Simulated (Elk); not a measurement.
Momentum density of Y2C (R-3m)

```yaml
crystal:
  lattice:
    - [1.81242, 1.04640, 5.98800]
    - [-1.81242, 1.04640, 5.98800]
    - [0.00000, -2.09280, 5.98800]
  atoms:
    - { symbol: Y, position: [0.25793, 0.25793, 0.25793] }
    - { symbol: Y, position: [0.74207, 0.74207, 0.74207] }
    - { symbol: C, position: [0.00000, 0.00000, 0.00000] }
```

Computed, not measured; unless marked otherwise by LDA, all-electron APW+lo in Elk 11.2.3 with local patches, scalar-relativistic. k mesh 8×8×8, Fermi-Dirac smearing of 0.027 eV, RKmax 7.5. Cell and positions are as listed in the database, not relaxed.

The momentum density of the 26 electrons in bands (cores left out) is summed up to 8 bohr⁻¹ and integrated over planes: J(p) = ∬ ρ(p) d²p⊥, in electrons a cell per bohr⁻¹, impulse approximation, no correlation correction.

**Question.** What are the directional profiles (Cartesian directions)?

**Answer.** 

```json
{"p (bohr⁻¹)": "0.00", "J[x]": "12.685", "J[y]": "12.825", "J[z]": "12.625"}
{"p (bohr⁻¹)": "0.25", "J[x]": "12.032", "J[y]": "12.092", "J[z]": "11.797"}
{"p (bohr⁻¹)": "0.50", "J[x]": "10.238", "J[y]": "9.936", "J[z]": "10.364"}
{"p (bohr⁻¹)": "0.75", "J[x]": "7.598", "J[y]": "7.834", "J[z]": "7.948"}
{"p (bohr⁻¹)": "1.00", "J[x]": "5.260", "J[y]": "5.187", "J[z]": "5.003"}
{"p (bohr⁻¹)": "1.25", "J[x]": "3.138", "J[y]": "3.141", "J[z]": "3.131"}
{"p (bohr⁻¹)": "1.50", "J[x]": "1.854", "J[y]": "1.860", "J[z]": "1.896"}
{"p (bohr⁻¹)": "1.75", "J[x]": "1.142", "J[y]": "1.145", "J[z]": "1.139"}
{"p (bohr⁻¹)": "2.00", "J[x]": "0.739", "J[y]": "0.726", "J[z]": "0.725"}
{"p (bohr⁻¹)": "2.25", "J[x]": "0.479", "J[y]": "0.483", "J[z]": "0.471"}
{"p (bohr⁻¹)": "2.50", "J[x]": "0.345", "J[y]": "0.352", "J[z]": "0.343"}
{"p (bohr⁻¹)": "2.75", "J[x]": "0.285", "J[y]": "0.281", "J[z]": "0.280"}
{"p (bohr⁻¹)": "3.00", "J[x]": "0.244", "J[y]": "0.243", "J[z]": "0.242"}
{"p (bohr⁻¹)": "3.25", "J[x]": "0.217", "J[y]": "0.217", "J[z]": "0.217"}
{"p (bohr⁻¹)": "3.50", "J[x]": "0.195", "J[y]": "0.197", "J[z]": "0.196"}
{"p (bohr⁻¹)": "3.75", "J[x]": "0.177", "J[y]": "0.175", "J[z]": "0.176"}
{"p (bohr⁻¹)": "4.00", "J[x]": "0.156", "J[y]": "0.155", "J[z]": "0.155"}
```

**Question.** How many electrons have |p| along the first direction under 4 bohr⁻¹?

**Answer.** Twice the area under J[x] is 25.18 (the cutoff trims the planes, and the coarse grid in p adds an error of a per cent or so) of 26; the rest lies at higher momentum, in the tails that orthogonality to the cores and any tightly bound shells give, or beyond the cutoff.

Known limits: this read-out of Elk was held against a second program or published values on a few crystals only; anisotropy of a metal carries mesh noise.

Cost: the Elk run behind this (3 atoms in its input, one SCF iteration) took 5.8 min on 2 threads of Arm Neoverse N1. Launch command: `OMP_NUM_THREADS=2 elk`. The host was shared with other jobs.
